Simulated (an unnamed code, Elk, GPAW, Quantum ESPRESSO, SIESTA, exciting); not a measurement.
# AlN: 12 runs at one level of theory

```xyz
2
Lattice="0.0000 2.1840 2.1840 2.1840 0.0000 2.1840 2.1840 2.1840 0.0000" Properties=species:S:1:pos:R:3 pbc="T T T"
Al    0.0000    0.0000    0.0000
N     1.0920    1.0920    1.0920
```

Measurements of this composition are mostly on another form, of space group No. 186.

Alike in all runs: task band structure; functional PBE; k mesh 10 × 10 × 10; occupations fermi-dirac, width 0.05 eV; no spin polarisation; no spin-orbit coupling. Pressure is positive in compression and, in plane waves, holds the error of the finite cutoff, which the unnamed code's Pulay term estimates and takes out.

```tsv
program and potentials	plane-wave cutoff (eV)	notes	band gap (eV)	pressure (GPa)
Elk, all-electron APW+lo	-	-	3.32	-
SIESTA, files PseudoDojo sr-pbe-0.4.1-standard, DZP (energy shift 0.002 Ry; radii capped at 9.5 bohr)	-	atomic basis	3.25	6.35
Quantum ESPRESSO, PseudoDojo 0.4.1 SR PBE standard	1143	-	?	?
exciting, all-electron LAPW+lo, shipped species files, valence relativity iora*	-	-	3.32	-
unnamed code, unnamed-code NC	1240	-	3.31	4.74
unnamed code, PseudoDojo stringent (PBE files)	1143	-	3.32	4.50
SIESTA, files PseudoDojo sr-pbe-0.4.1-standard, TZDP (energy shift 0.002 Ry; radii capped at 9.5 bohr)	-	atomic basis	3.35	5.97
SIESTA, files PseudoDojo sr-pbe-0.4.1-standard, sg15-pbe-1.2, DZP (energy shift 0.003 Ry)	-	atomic basis	3.27	6.03
SIESTA, files PseudoDojo sr-pbe-0.4.1-standard, TZP (energy shift 0.002 Ry; radii capped at 9.5 bohr)	-	atomic basis	3.29	6.06
unnamed code, SPMS NC	1034	Pulay term of +0.17 GPa included	3.32	4.86
unnamed code, all-electron LAPW, scalar-relativistic	-	-	3.32	4.76
GPAW, GPAW PAW data sets (gpaw-data 1.2.1)	800	-	3.31	5.77
```

Q: Estimate from the other rows what the run with Quantum ESPRESSO, PseudoDojo 0.4.1 SR PBE standard gave.

A: Band gap 3.32 eV; pressure 4.48 GPa. The other rows, which needn't bracket it: band gap 3.25 to 3.35; pressure 4.50 to 6.35.

Wall times with 2 atoms in the input: PBE band structure in the unnamed code (4 runs), 3.6 to 11 s each on 1 to 2 threads. They ran on various Arm Neoverse and Intel Xeon processors. Each time covers all that its run computed. The hosts were shared, so the times are rough. The unnamed code was a development build. Quantum ESPRESSO was version 7.5.
